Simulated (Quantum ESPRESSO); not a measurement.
Runs of Quantum ESPRESSO 7.5 on Li4HN. Symmetry: I4_1/a, No. 88, tetragonal system. The conventional cell has a = 4.877 Å, b = 4.877 Å, c = 9.877 Å, α = 90.00°, β = 90.00°, γ = 90.00°. Around N (site symmetry -4) lie 8 Li at 2.02 to 2.07 Å. Li (site symmetry 1) is surrounded by 1 H at 1.95 Å and 2 N at 2.02 to 2.07 Å and 1 Li at 2.17 Å. H (site symmetry -4) has 4 Li at 1.95 Å as nearest neighbours. 

```csv
task,level,potentials or basis,cell,cutoff (eV),form of the LDA correlation,gap on the mesh (eV),pressure (GPa),largest force (eV/Å)
single point,PBE,SSSP 1.3 efficiency PBE,"atoms moved at random, drawn with an rms of 0.05 Å",816,-,2.09,-0.3,0.34
band structure,LDA,PseudoDojo 0.4.1 SR LDA standard,as given,1143,PW92,(a),-4.0,0.06
band structure,PBE,PseudoDojo 0.4.1 SR PBE standard,as given,1143,-,2.08,-0.3,0.06
single point,PBE,SSSP 1.3 efficiency PBE,as given,816,-,(b),-0.4,0.06
```

Alike in all rows: no spin polarisation; k mesh 8 × 8 × 8; smearing fermi-dirac 0.05 eV.

Q: Estimate the missing entries.

A: (a) 2.02; (b) 2.07.

A k mesh can miss the band edges.

Wall-clock times with 12 atoms in the input: PBE single point (2 runs), 3.4 to 9.3 min each on 2 MPI ranks of Arm Neoverse V2; LDA band structure, 13 min on one thread of AMD EPYC 7R43 (Zen 3); PBE band structure, 14 min on one thread of AMD EPYC 7R43 (Zen 3). This isn't a like-for-like benchmark. The hosts were shared with other jobs.
